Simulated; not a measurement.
Magnetic orders of TlNiF3

The calculation used DFT PBE+U, scalar-relativistic, plane waves, PAW.

```
Tl Ni F
1.0
     4.08736    0.00000    0.00000
     0.00000    4.08736    0.00000
     0.00000    0.00000    4.08736
Tl Ni F
1 1 3
Direct
  0.50000 0.50000 0.50000
  0.00000 0.00000 0.00000
  0.50000 0.00000 0.00000
  0.00000 0.50000 0.00000
  0.00000 0.00000 0.50000
```

```json
{
  "plane-wave cutoff": "420 eV",
  "Γ-centred k-mesh": "8×8×8",
  "occupation rule": "Gaussian smearing, 0.05 eV",
  "U_eff on Löwdin-orthogonalised atomic d orbitals": "Ni 2 eV",
  "list of starting moments (μB, in atom order)": "0 2 0 0 0",
  "check for lower electronic states after the SCF": "on"
}
```

All runs keep this geometry, which isn't relaxed for the lowest state (largest force there 0.000 eV/Å, pressure 4.0 GPa) and needn't be a stable compound; relaxing each order can shift differences of a few meV. A propagation vector, in units of the reciprocal vectors, doubles the cell, which takes an equally dense mesh. Site moments are spin moments in atom-centred spheres that scale with the neighbour distance. The states are those that the runs reached from these starts; a lower one can exist.

Problem. Starts tried: ferromagnetic; antiferromagnetic, doubled cell, propagation vector (1/2, 1/2, 1/2). Which state comes out lowest, and what are the moments?

Solution. The lowest state is antiferromagnetic, reached from the start “antiferromagnetic, doubled cell, propagation vector (1/2, 1/2, 1/2)”, with site moments (μB) Ni +1.66, Ni -1.66.

| start | ends | energy above lowest (meV/atom) | site moments (μB) | gap on mesh (eV) | P (GPa) |
| --- | --- | --- | --- | --- | --- |
| ferromagnetic | ferromagnetic | 22.6 | Ni +1.72, F +0.07 (×3) | 1.70 | 4.8 |
| antiferromagnetic, doubled cell, propagation vector (1/2, 1/2, 1/2) | antiferromagnetic | 0.00 | Ni +1.66, Ni -1.66 | 2.16 | 4.0 |

Symmetry holds off the tilts and polar distortions that many cubic perovskites undergo.

Cost: 2 runs of about 0.75 core-minutes in all, on Arm Neoverse V1 (shared hosts).